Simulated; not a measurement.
# YbClO (R-3m): equation of state, part 2 of 2

The steps go on from the part before.

### 8 Single point, PBE, collinear spin, ferromagnetic start, 21.35 Å³/atom (volume scaled by 1.06)

input.yaml

```yaml
crystal:
  lattice:
    - [1.9808915174, 1.1436682508, 9.4231007463]
    - [-1.9808915174, 1.1436682508, 9.4231007463]
    - [0.0, -2.2873365016, 9.4231007463]
  atoms:
    - { symbol: Yb, position: [0.613323, 0.613323, 0.613323], spin: 1.0 }
    - { symbol: Yb, position: [0.386677, 0.386677, 0.386677], spin: 1.0 }
    - { symbol: Cl, position: [0.888245, 0.888245, 0.888245] }
    - { symbol: Cl, position: [0.111755, 0.111755, 0.111755] }
    - { symbol: O, position: [0.695691, 0.695691, 0.695691] }
    - { symbol: O, position: [0.304309, 0.304309, 0.304309] }
hamiltonian:
  xc: pbe
  pseudopotentials: { kind: paw }
magnetization:
  spin_polarized: true
kpoints:
  mp_grid: { grid: [8, 8, 8] }
scf:
  occupations: { method: fermi_dirac, width: 0.05 }
output:
  forces: true
  stress: true
  eigenvalues: true
  write_density: true
  write_potential: true
  elf: true
  volumetric_format: npy
```

Potentials or basis: built-in PAW.

Launch:

```
$ dft run input.yaml --threads 2 --pin off --max-ram 5120MiB --backend cpu --events-out ev --progress --plain --runs-dir out
```

The program printed:

```text
Warning: where an SCF of this run starts from atoms to list the orders of its open shells, Yb (sites 0, 1, from 0) starts with 0.44 μB on its 4f shell and 0.44 μB on its 5d shell, in the place of the 1.00 μB that the deck gives it: its open shells can hold no more by Hund's first rule. To start from spheres of the given moment, type scf.initial_density.shell_occupations: []
Warning: RAYON_NUM_THREADS=2 ignored (pool sized by the plan → 2); use --threads N
basis.fft_grid_basis auto: the FFT boxes are laid along the combinations [[1, -1, 0], [0, 1, 0], [0, -1, 1]] of the cell's own vectors, 3.962, 9.697 and 3.962 Å long. The dense box has 27×72×27 points. Along the cell's own vectors, as sized, it would have 72×72×72, 7.11 times as many. Of the 12 symmetry operations that the crystal satisfies within crystal.symmetry.tolerance (time reversal apart; of a slab, those that keep its plane) the dense box along the cell's own vectors carries 12, and the one as laid loses 8 of those. basis.fft_grid_basis: typed keeps the cell's own vectors: state it where this run's energies or levels are differenced outside the engine with another run's, or held beside a run that keeps those vectors. Those combinations have planes normal to reciprocal vector 3, as the cell's own vectors have. Each planar average written beside output.write_density, output.write_potential has a row for each plane of the box: 27. The volumetric files lie along those combinations, not along the cell's own vectors: a cube or XSF file states them, and fields.json those of NumPy files.
Engine: dft, aarch64-unknown-linux-gnu
Pseudopotentials: kind: paw
Pseudopotential: Yb, paw, valence charge 24, recommended cutoff 420 eV (normal), Yb.paw
Pseudopotential: Cl, paw, valence charge 7, recommended cutoff 420 eV (normal), Cl.paw
Pseudopotential: O, paw, valence charge 6, recommended cutoff 420 eV (normal), O.paw
Functional definition: PBE
  parameter kappa = 0.804
  parameter beta = 0.06672455060314922
  exchange = pbe_x(kappa = kappa, mu = beta*pi^2/3)
  correlation = pbe_c(beta = beta)
Crystal: 6 atoms, lattice volume = 128.087 Å³
Basis set: ecut = 420 eV, 2533 PW (Γ), FFT grids on a1−a2, a2, −a2+a3, exchange–correlation on 54×144×54 points (8 copies of the dense FFT grid, shifted against one another)
Bands: 46, of which v1, the nominal top of the filled ones, is band 37 counted from 1 (36 counted from 0)
Symmetry: 12 space group operations
Space group: R-3m (ITA 166), of the structure as read, at distance tolerance 5.0e-5 Å
Magnetic group: BNS 166.97 (UNI 1327), of the structure as read, at distance tolerance 5.0e-5 Å
[... 51 lines left out ...]
  E_nonlocal   = 1185.130579
  E_hartree    = 7997.420184
  E_xc         = -698.726502
  E_vxc        = -852.292865  (∫ρ·V_xc dr)
  E_paw        = -16300.788884  (= ΣΔE_a)
  E_vpaw       = 237.060214  (= ΣTr[D̂ρ^β])
  E_aug_tail   = 0.004974  (compensation charges beyond the density's cutoff)
  E_ewald      = -6303.569243
  E_smearing   = -0.086879  (= −TS)
  E_closure    = -0.000000  (closes the sum)
  Σ components = -30893.911888   (vs F -30893.911888, Δ=0.00e0)
--- Forces (eV/Å), atoms counted from 1 ---
  atom   1  Yb     0.00000000     0.00000000     1.34099262
  atom   2  Yb     0.00000000    -0.00000000    -1.34099262
  atom   3  Cl     0.00000000     0.00000000     0.28265276
  atom   4  Cl    -0.00000000    -0.00000000    -0.28265276
  atom   5  O      0.00000000     0.00000000     0.30749614
  atom   6  O      0.00000000    -0.00000000    -0.30749614
  max |Σ_I F_I| component: 1.08e-19 eV/Å
--- Stress (GPa, compression-positive) ---
       -7.400742       0.000000       0.000000
        0.000000      -7.400742      -0.000000
        0.000000      -0.000000      -5.845185
  P = ⅓ Tr σ = -6.8822 GPa (-68.822 kbar)
--- Band table (eV; the first three rows and the last of 130) ---
  k-point 0 ↑: bands = ["-44.9862", "-44.9796", "-17.1877", "-16.9462", "-16.8929", "-16.8929", "-16.8650", "-16.8650", "-10.0986", "-9.6898", "-7.7102", "-7.6262", "3.0017", "3.4704", "3.4704", "3.5215", "3.8652", "3.9468", "3.9468", "4.5558", "4.5558", "4.7141", "4.7141", "4.7786", "4.9000", "4.9433", "5.2204", "5.2204", "5.2585", "5.2729", "5.2729", "5.2871", "5.2887", "5.5751", "5.5751", "5.6569", "5.6569", "5.8211", "10.4596", "11.7840", "11.9878", "11.9911", "11.9911", "12.4711", "12.4711", "13.1627"]
  k-point 1 ↑: bands = ["-44.9853", "-44.9791", "-17.1810", "-16.9672", "-16.9091", "-16.8995", "-16.8937", "-16.8694", "-10.0368", "-9.6572", "-7.6985", "-7.6147", "3.0616", "3.2461", "3.5068", "3.5979", "3.6807", "4.0128", "4.1546", "4.3870", "4.4983", "4.5352", "4.7218", "4.8930", "4.9414", "4.9875", "5.2185", "5.2195", "5.2579", "5.2604", "5.2723", "5.2895", "5.3114", "5.5040", "5.5087", "5.5998", "5.6649", "5.7860", "10.9107", "11.6776", "11.8589", "12.1460", "12.3443", "12.6381", "12.7016", "13.4010"]
  k-point 2 ↑: bands = ["-44.9832", "-44.9782", "-17.1720", "-17.0420", "-16.9530", "-16.9221", "-16.9151", "-16.8803", "-9.8924", "-9.5934", "-7.6568", "-7.5800", "2.9539", "3.1995", "3.4780", "3.6055", "3.6189", "3.9472", "4.1471", "4.3021", "4.3556", "4.3927", "4.7399", "4.8764", "5.0482", "5.1013", "5.2138", "5.2160", "5.2424", "5.2474", "5.2683", "5.2892", "5.3328", "5.4248", "5.4529", "5.5782", "5.6669", "5.6957", "11.4068", "11.6929", "12.1829", "12.5107", "12.7995", "12.9701", "13.0511", "13.5535"]
  k-point 64 ↓: bands = ["-44.6815", "-44.6747", "-16.9727", "-16.7293", "-16.6916", "-16.6916", "-16.6630", "-16.6630", "-9.7725", "-9.3463", "-7.7011", "-7.5195", "3.1895", "3.5203", "3.6642", "3.6642", "4.0410", "4.0410", "4.5475", "4.7772", "4.7772", "4.9684", "4.9684", "5.2069", "5.6275", "5.6275", "5.6496", "5.6496", "5.6631", "5.6648", "5.8229", "6.0265", "6.0265", "6.0541", "6.1012", "6.1012", "6.1799", "6.1820", "11.0377", "11.8933", "11.9097", "11.9804", "11.9804", "12.4129", "12.5155", "12.5155"]
```

rho_z.tsv:

```text
# z_ang	rho[e/angstrom^3]	rho_spin[e/angstrom^3]
# format = dft-planar-average/11
# lattice	1.980891517	1.143668251	9.423100746
# lattice	-1.980891517	1.143668251	9.423100746
# lattice	0.000000000	-2.287336502	9.423100746
# sites	6
# site	70	0.000000000	0.000000000	17.338213257
# site	70	0.000000000	0.000000000	10.931088982
# site	17	0.000000000	0.000000000	25.110066367
# site	17	0.000000000	0.000000000	3.159235872
# site	8	0.000000000	0.000000000	19.666699144
# site	8	0.000000000	0.000000000	8.602603095
0.000000	2.756012e-1	1.584764e-3
0.359138	2.716231e-1	1.658084e-3
0.718277	2.656093e-1	1.909057e-3
1.077415	2.705784e-1	2.443179e-3
1.436554	2.993254e-1	3.531598e-3
1.795692	3.605987e-1	5.629388e-3
[... 19 lines left out ...]
8.978461	2.656093e-1	1.909057e-3
9.337600	2.716231e-1	1.658084e-3
```

It took 64 s on 2 threads of Arm Neoverse V1, shared host; peak memory 0.77 GiB.

Results:

| Property | Result |
| --- | --- |
| Free energy | -30893.9119 eV |
| Pressure | -6.9 GPa |
| Largest force | 1.341 eV/Å |
| Band gap on the k mesh | none (metal or under the smearing width) |
| Net moment | 2.00 μB per cell |
| Absolute moment | 2.05 μB per cell |
| Site moments | Yb +0.72; Cl +0.04; O +0.22 μB |

Caveat: spin-orbit coupling is left out, which moves the levels of the heavy elements; without U or exact exchange the f levels are misplaced, which can close gaps and shift moments and volumes; forces of over 1 eV/Å show positions far from the minimum, so gaps and moduli don't describe the material at rest.

### 9 Equation of state, PBE, collinear spin, ferromagnetic start

Potentials or basis: built-in PAW.

No new run: the results of the series are fitted here.

Results:

```yaml
Equilibrium_volume: 19.14 Å³/atom
Bulk_modulus_at_fixed_shape_and_positions: 81 GPa
Pressure_derivative_of_the_bulk_modulus: 4.7
```

Energy against volume, from the lowest point:
| volume (Å³/atom) | energy (meV/atom) |
| --- | --- |
| 18.931 | 0.08 |
| 19.334 | 0.00 |
| 19.737 | 3.99 |
| 20.140 | 11.59 |
| 20.542 | 22.38 |
| 20.945 | 36.02 |
| 21.348 | 52.17 |

Caveat: the cell was scaled at fixed shape and fractional positions, which overstates the stiffness of a crystal with free parameters, most of all of layers and chains; spin-orbit coupling is left out, which moves the levels of the heavy elements; without U or exact exchange the f levels are misplaced, which can close gaps and shift moments and volumes.
